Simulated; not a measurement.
Input, command and steps of a relaxation.

```yaml
crystal:
  lattice:
    - [4.9137537494, 0.0, 0.0]
    - [-2.4568768747, 4.2554355749, 0.0]
    - [0.0, 0.0, 5.405378609]
  atoms:
    - { symbol: Si, position: [0.5291812657, 0.5291812657, 0.0] }
    - { symbol: Si, position: [0.0, 0.4708187343, 0.6666666667] }
    - { symbol: Si, position: [0.4708187343, 0.0, 0.3333333333] }
    - { symbol: O, position: [0.2659726134, 0.4123383248, 0.7862100713] }
    - { symbol: O, position: [0.5876616752, 0.8536342886, 0.1195434046] }
    - { symbol: O, position: [0.1463657114, 0.7340273866, 0.4528767379] }
    - { symbol: O, position: [0.4123383248, 0.2659726134, 0.2137899287] }
    - { symbol: O, position: [0.7340273866, 0.1463657114, 0.5471232621] }
    - { symbol: O, position: [0.8536342886, 0.5876616752, 0.8804565954] }
basis:
  ecutwfc: 420
kpoints:
  mp_grid: { grid: [6, 6, 4] }
hamiltonian:
  xc: pbe
scf:
  occupations: { method: gaussian, width: 0.02 }
output:
  forces: true
  stress: true
  eigenvalues: true
relax:
  adjacent_minimum: "off"
  f_tol: 0.01
  max_steps: 30
  cell: { stress_tol: 0.1, fix: [volume] }
```

```bash
dft run input.yaml --threads 2 --pin off --max-ram 5120MiB --backend cpu --events-out ev --progress --plain --runs-dir out
```

The calculation used DFT PBE, scalar-relativistic, plane waves, PAW.

The volume is held at 0.94 times that of the relaxed cell.

Of 7 frames 6 are shown, positions in Å and forces in eV/Å; the SCF threshold varies from step to step. Steps run on the plane waves of an earlier cell, with a Pulay correction in the pressure. The basis is chosen afresh for the last frame, the zero of the energies, and at times for earlier ones too; energy and pressure step there, also at an unchanged geometry.

```xyz
9
Lattice="4.9138 0.0000 0.0000 -2.4569 4.2554 0.0000 0.0000 0.0000 5.4054" Properties=species:S:1:pos:R:3:forces:R:3 pbc="T T T" step=1 free_energy_over_end_meV_per_atom=6.02 pressure_GPa=7.30
Si    1.3001    2.2519    0.0000    0.0074    0.0129    0.0000
Si   -1.1567    2.0035    3.6036    0.0074   -0.0129    0.0000
Si    2.3135    0.0000    1.8018   -0.0149    0.0000    0.0000
O     0.2939    1.7547    4.2498    0.1706   -0.2486   -0.1658
O     0.7903    3.6326    0.6462    0.1300    0.2721   -0.1658
O    -1.0842    3.1236    2.4480   -0.3006   -0.0235   -0.1658
O     1.3727    1.1318    1.1556   -0.3006    0.0235    0.1658
O     3.2472    0.6229    2.9574    0.1300   -0.2721    0.1658
O     2.7507    2.5008    4.7592    0.1706    0.2486    0.1658
9
Lattice="4.9133 0.0000 0.0000 -2.4567 4.2550 0.0000 0.0000 0.0000 5.4064" Properties=species:S:1:pos:R:3:forces:R:3 pbc="T T T" step=2 free_energy_over_end_meV_per_atom=4.17 pressure_GPa=6.44
Si    1.3032    2.2572    0.0000    0.0016    0.0027    0.0000
Si   -1.1535    1.9979    3.6042    0.0016   -0.0027    0.0000
Si    2.3070    0.0000    1.8021   -0.0031    0.0000    0.0000
O     0.3020    1.7507    4.2465    0.1292   -0.1921   -0.1641
O     0.7895    3.6413    0.6422    0.1018    0.2080   -0.1641
O    -1.0915    3.1181    2.4444   -0.2310   -0.0158   -0.1641
O     1.3651    1.1369    1.1599   -0.2310    0.0158    0.1641
O     3.2461    0.6138    2.9620    0.1018   -0.2080    0.1641
O     2.7587    2.5043    4.7641    0.1292    0.1921    0.1641
9
Lattice="4.9045 0.0000 0.0000 -2.4522 4.2474 0.0000 0.0000 0.0000 5.4259" Properties=species:S:1:pos:R:3:forces:R:3 pbc="T T T" step=3 free_energy_over_end_meV_per_atom=3.74 pressure_GPa=2.16
Si    1.3144    2.2766    0.0000   -0.3738   -0.6475    0.0000
Si   -1.1378    1.9707    3.6173   -0.3738    0.6475    0.0000
Si    2.2756    0.0000    1.8086    0.7477    0.0000    0.0000
O     0.3318    1.7291    4.2278    0.5497    0.1554    0.4203
O     0.7889    3.6702    0.6105   -0.4094    0.3984    0.4203
O    -1.1207    3.0955    2.4192   -0.1403   -0.5537    0.4203
O     1.3315    1.1519    1.1981   -0.1403    0.5537   -0.4203
O     3.2411    0.5772    3.0067   -0.4094   -0.3984   -0.4203
O     2.7841    2.5183    4.8154    0.5497   -0.1554   -0.4203
9
Lattice="4.9091 0.0000 0.0000 -2.4546 4.2514 0.0000 0.0000 0.0000 5.4155" Properties=species:S:1:pos:R:3:forces:R:3 pbc="T T T" step=4 free_energy_over_end_meV_per_atom=0.04 pressure_GPa=2.34
Si    1.3104    2.2697    0.0000    0.0043    0.0074    0.0000
Si   -1.1441    1.9817    3.6104    0.0043   -0.0074    0.0000
Si    2.2883    0.0000    1.8052   -0.0086    0.0000    0.0000
O     0.3392    1.7385    4.2224    0.0055    0.0363    0.0011
O     0.7794    3.6759    0.6120   -0.0342   -0.0133    0.0011
O    -1.1186    3.0884    2.4172    0.0286   -0.0229    0.0011
O     1.3360    1.1630    1.1931    0.0286    0.0229   -0.0011
O     3.2339    0.5755    2.9983   -0.0342    0.0133   -0.0011
O     2.7938    2.5129    4.8035    0.0055   -0.0363   -0.0011
9
Lattice="4.9091 0.0000 0.0000 -2.4546 4.2514 0.0000 0.0000 0.0000 5.4156" Properties=species:S:1:pos:R:3:forces:R:3 pbc="T T T" step=5 free_energy_over_end_meV_per_atom=-0.01 pressure_GPa=2.36
Si    1.3117    2.2720    0.0000   -0.0052   -0.0089    0.0000
Si   -1.1428    1.9794    3.6104   -0.0052    0.0089    0.0000
Si    2.2856    0.0000    1.8052    0.0103    0.0000    0.0000
O     0.3421    1.7427    4.2205    0.0017   -0.0003   -0.0019
O     0.7743    3.6763    0.6100   -0.0006    0.0016   -0.0019
O    -1.1164    3.0838    2.4153   -0.0011   -0.0013   -0.0019
O     1.3382    1.1676    1.1952   -0.0011    0.0013    0.0019
O     3.2289    0.5751    3.0004   -0.0006   -0.0016    0.0019
O     2.7966    2.5087    4.8056    0.0017    0.0003    0.0019
9
Lattice="4.9091 0.0000 0.0000 -2.4545 4.2514 0.0000 0.0000 0.0000 5.4157" Properties=species:S:1:pos:R:3:forces:R:3 pbc="T T T" step=7 free_energy_over_end_meV_per_atom=0.00 pressure_GPa=2.36
Si    1.3114    2.2714    0.0000    0.0001    0.0001    0.0000
Si   -1.1432    1.9800    3.6104    0.0001   -0.0001    0.0000
Si    2.2863    0.0000    1.8052   -0.0001    0.0000    0.0000
O     0.3420    1.7427    4.2201    0.0000   -0.0001    0.0000
O     0.7743    3.6762    0.6097    0.0001    0.0001    0.0000
O    -1.1163    3.0839    2.4149   -0.0001    0.0000    0.0000
O     1.3383    1.1675    1.1955   -0.0001    0.0000    0.0000
O     3.2289    0.5752    3.0008    0.0001   -0.0001    0.0000
O     2.7965    2.5087    4.8060    0.0000    0.0001    0.0000
```

Time: 41 s on 2 threads of AMD EPYC (Zen 3), on a shared host, peak memory 0.42 GiB.